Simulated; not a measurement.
# ScCu: computed properties

The calculation used an electronic-structure code, DFT PBEsol, scalar-relativistic, plane waves, PAW.

Settings: cutoff 420 eV, Γ-centred mesh 14×14×14 on the computed 2-atom cell, Gaussian smearing of 0.10 eV; no spin polarisation.

The structure is relaxed at this level of theory with its symmetry kept. Whether it is the stable form of this composition wasn't checked.

The structure is cubic, space group Pm-3m (No. 221). Conventional cell: a = 3.209 Å, b = 3.209 Å, c = 3.209 Å, α = 90.00°, β = 90.00°, γ = 90.00°. Sc (site symmetry m-3m) has 8 Cu at 2.78 Å as nearest neighbours. Around Cu (site symmetry m-3m) lie 8 Sc at 2.78 Å.

```
Volume per atom                                                   : 16.53 Å³
Formation energy from the elements' standard states (uncorrected) : -0.271 eV/atom
Kohn–Sham band gap                                                : none (metal)
Density of states at the Fermi level                              : 1.26 states/eV per cell
Löwdin character within 0.5 eV of the Fermi level                 : Sc 3d 70 %, Cu 3d 8 %, unprojected 16 %
Bulk modulus                                                      : 99 GPa
Its pressure derivative                                           : 4.2
Bader charges (e)                                                 : Sc (1 in the cell) 1.35, Cu (1 in the cell) -1.35
```

Time and hardware: 11 of the runs behind this took 1.9 to 17 s of wall time each (median 3.4 s), on 1 to 4 threads of Arm Neoverse V2 or Intel Xeon Platinum 8259CL (Skylake/Cascade Lake), where recorded. Some hosts were shared with other jobs. The program was a development build.
